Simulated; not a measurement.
# GaSe: properties at the relaxed cell

The task here is to estimate one member of a computed series from the others.

Computed with an electronic-structure code (DFT PBEsol, scalar-relativistic, plane waves, PAW, unless a step's input says otherwise).

1 further run of the same task is left out (set aside as unsound or not needed).

**The structure to begin with**

Symmetry: R3m, No. 160, trigonal system. The conventional cell has a = 3.747 Å, b = 3.747 Å, c = 24.505 Å, α = 90.00°, β = 90.00°, γ = 120.00°. Ga (site symmetry 3m) is surrounded by 1 Ga at 2.43 Å and 3 Se at 2.46 Å. Around Se (site symmetry 3m) lie 3 Ga at 2.46 Å.

Coordinates:

```
CELL_PARAMETERS angstrom
1.87345 1.08164 8.16846
-1.87345 1.08164 8.16846
0.00000 -2.16328 8.16846
ATOMIC_POSITIONS crystal
Ga 0.95020 0.95020 0.95020
Ga 0.04945 0.04945 0.04945
Se 0.23572 0.23572 0.23572
Se 0.43062 0.43062 0.43062
```

It goes back to an entry of the Materials Project, which need not be the stable form.

This cell was relaxed beforehand with the same method: volume 24.83 Å³/atom, gap on the mesh 1.03 eV.

The first run:

input.yaml

```yaml
crystal:
  lattice:
    - [1.8734526238, 1.0816383767, 8.168459011]
    - [-1.8734526238, 1.0816383767, 8.168459011]
    - [0.0, -2.1632767533, 8.168459011]
  atoms:
    - { symbol: Ga, position: [0.9502009654, 0.9502009654, 0.9502009654] }
    - { symbol: Ga, position: [0.0494536813, 0.0494536813, 0.0494536813] }
    - { symbol: Se, position: [0.2357233762, 0.2357233762, 0.2357233762] }
    - { symbol: Se, position: [0.4306219771, 0.4306219771, 0.4306219771] }
basis:
  ecutwfc: 420
kpoints:
  mp_grid: { grid: [12, 12, 12] }
  band_path:
    path:
      - [[0.0, 0.0, 0.0], [-0.5, -0.5, -0.5], [-0.5, -0.17835608, -0.82164392]]
      - [[-0.17835608, 0.17835608, -0.5], [0.0, 0.0, -0.5], [0.0, 0.0, 0.0], [0.0, 0.33917804, -0.33917804]]
      - [[-0.33917804, 0.0, -0.66082196], [-0.5, 0.0, -0.5], [0.0, 0.0, 0.0]]
    npoints: 14
hamiltonian:
  xc: pbesol
scf:
  occupations: { method: gaussian, width: 0.02 }
  n_extra_bands: 10
output:
  forces: true
  stress: true
  eigenvalues: true
  populations: true
  dos: { projected: true, de: 0.02, nscf_kmesh: { grid: [18, 18, 18] } }
  bader: true
```

Started as:

```bash
dft run input.yaml --threads 1 --pin off --max-ram 2560MiB --backend cpu --events-out ev --progress --plain --runs-dir out
```

Among the steps run: Bands, states and charges; Band edges anywhere in the zone; Levels beside the edges; The cell scaled to 0.97 of its volume; The cell scaled to 1.03 of its volume; Point at V/V0 = 0.94; The cell scaled to 1.06 of its volume.

One of the session's tables, all rows but one given; the rest of the session is left out.

| volume (Å³/atom) | energy above the lowest point (meV/atom) | pressure (GPa) | gap on the mesh (eV) |
| --- | --- | --- | --- |
| 23.339 | 5.4 | 1.39 | 0.86 |
| 24.084 | ? | ? | ? |
| 24.829 | 0.0 | 0.00 | 1.03 |
| 25.574 | 0.6 | -0.24 | 1.18 |
| 26.319 | 1.9 | -0.30 | 1.34 |

**Question.** Estimate the row for volume (Å³/atom) = 24.084.

Worked estimate for «energy above the lowest point (meV/atom)». A straight line through the neighbours (23.339, 5.4) and (24.829, 0.0) gives 5.4 + (0.0 − 5.4) × (24.084 − 23.339) / (24.829 − 23.339) = 2.7; a parabola fitted to 3 rows on both sides gives 1.6.

As computed: energy above the lowest point (meV/atom): 1.1; pressure (GPa): 0.53; gap on the mesh (eV): 0.93. In «energy above the lowest point (meV/atom)» the line misses by +1.6 and the parabola by +0.5.

Timing: 7 of the runs behind this (inputs of 4 atoms) took 24 s to 17 min of wall time each (median 2.3 min), on one thread of Intel Xeon 6975P-C (Granite Rapids) or Intel Xeon at 2.7 GHz. Of these: PBEsol fixed-volume relaxation (4 runs), 1.8 to 2.5 min each; PBEsol single point, 2.3 min; PBEsol cell relaxation, 17 min. The times give a sense of scale, and aren't a controlled comparison. The hosts were shared, and the program was a development build.
